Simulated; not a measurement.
# What DFT gives for CdBiClO2

```
O Cl Cd Bi
1.0
     7.54893    0.00000    0.00000
     0.00000    4.11849    0.00000
    -1.20486    0.00000    5.90673
O Cl Cd Bi
4 2 2 2
Direct
  0.86400 0.25000 0.51300
  0.13600 0.75000 0.48700
  0.40000 0.25000 0.55500
  0.60000 0.75000 0.44500
  0.81820 0.75000 0.03600
  0.18180 0.25000 0.96400
  0.90920 0.75000 0.66370
  0.09080 0.25000 0.33630
  0.59540 0.25000 0.31010
  0.40460 0.75000 0.68990
```

Single point with PBE, no spin polarisation. Cutoff 420 eV, PAW datasets, 4×6×5 Γ-centred k mesh, gaussian filling (width 0.0325 eV).

**Forces.** The largest is on O3 (and as large on other atoms): 1.06 eV/Å, components (0.75, 0.00, -0.74). It makes 107° with the line to a nearest neighbour, Bi10 at 2.21 Å.
**Electronic structure.** The gap is 3.05 eV, indirect (the least direct gap found is 3.21 eV).
**Band edges.** Within 0.7 eV of the edges, the states project mainly on O p (64 %) and Cl p (18 %) below the gap and on Bi p (51 %), O p (15 %) and Cd s (12 %) above it.
**Formation energy.** -1.16 eV an atom against the elements' usual phases (free molecules for gases, crystals otherwise, with no correction for O₂ or N₂), so it is bound against them; other compounds may still compete. Relaxing would lower it.
**Charges.** Bader charges in e: Cd +1.22, Bi +1.78, Cl -0.67, O -1.19 to -1.14. In the mean Bi gives up most and O takes most.
**Stress.** The pressure is 5.8 GPa (compression positive), so with the atoms held at these fractions the cell would first expand; the forces are large, so a full relaxation may end otherwise. The principal stresses 3.6, 5.9, 7.8 GPa differ, so its shape would change too.
**Contacts.** O–Bi at 2.15 Å: least valence density 0.68 e/Å³ and ELF 0.30 there. O–Cd at 2.19 Å: least valence density 0.49 e/Å³ and ELF 0.14 there. Cl–Cd at 2.47 Å: least valence density 0.42 e/Å³ and ELF 0.16 there. Both are smooth PAW fields, read partly inside the augmentation spheres.

Origin: a database entry at a rescaled volume. Caveats: no spin-orbit coupling, which can shift this gap by tenths of an eV.

Cost: the run behind this (10 atoms in its input) took 2.4 min of wall time on one thread (processor not recorded). The program was a development build.
